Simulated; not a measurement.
The system is CaIrO3.

```xyz
10
Lattice="1.5733 -4.9345 0.0000 1.5733 4.9345 0.0000 0.0000 0.0000 7.3019" Properties=species:S:1:pos:R:3 pbc="T T T"
Ir    0.0000    0.0000    0.0000
Ir    0.0000    0.0000    3.6509
Ca    1.5733   -2.4692    1.8255
Ca    1.5733    2.4692    5.4764
O     1.5733   -1.2593    4.0197
O     1.5733    1.2593    0.3687
O     1.5733    1.2593    3.2822
O     1.5733   -1.2593    6.9332
O     1.5733    4.1884    1.8255
O     1.5733   -4.1884    5.4764
```

| Property | Result |
| --- | --- |
| Program | unnamed code |
| Task | single point |
| Functional | PBE |
| Potentials or basis | all-electron LAPW, scalar-relativistic |
| Cutoff | 462 eV (chosen from the basis error) |
| Basis error allowed | 0.001 eV/atom |
| k mesh | 9 × 9 × 4 |
| Occupations | fermi-dirac, width 0.05 eV |
| Spin | no spin polarisation |

On this cell: pressure 3.8 GPa; largest force 0.115 eV/Å; band gap on the k mesh none (metal or under the smearing width).

The same run follows on a disturbed copy (atoms moved at random, drawn with an rms of 0.05 Å):

```
Ir Ca O
1.0
     1.57330   -4.93450    0.00000
     1.57330    4.93450    0.00000
     0.00000    0.00000    7.30190
Ir Ca O
2 2 6
Direct
  0.99500 0.00659 0.00325
  0.99397 0.00177 0.49885
  0.73610 0.24107 0.25153
  0.25312 0.75082 0.74597
  0.62622 0.37007 0.55557
  0.36736 0.62308 0.05276
  0.38051 0.63274 0.44552
  0.62845 0.37650 0.94957
  0.08441 0.93767 0.24523
  0.92800 0.08296 0.74679
```

What does the disturbed cell give?

The energy (extrapolated to zero smearing) moves by +13.3 meV/atom; pressure 4.3 GPa; largest force 1.644 eV/Å; band gap on the k mesh none (metal or under the smearing width).

Forces in eV/Å, atoms in the order of the input:
```
Ir  -0.062 -1.043 -1.269
Ir   0.493 -1.246 -0.179
Ca   0.271  0.001 -0.087
Ca   0.018  0.462  0.212
O    0.051  0.457 -0.543
O    0.248  0.496  0.045
O   -0.450  0.475 -0.017
O   -0.049  0.400  0.239
O   -0.352 -0.058  0.979
O   -0.169  0.056  0.620
```

Stress tensor (GPa, compression positive):
```
 7.50 -0.52  0.50
-0.52  2.56 -0.24
 0.50 -0.24  2.98
```

Of two timed runs behind this (PBE single point; inputs of 10 atoms), the shorter took 2.4 min of wall time and the longer 8.8 min, on 8 threads of Intel Xeon Platinum 8259CL (Skylake/Cascade Lake). Launch command: `dft run input.yaml --threads 8 --pin off --max-ram 24576MiB --backend cpu --events-out ev --progress --plain --runs-dir out`. The hosts were shared, and the program was a development build.
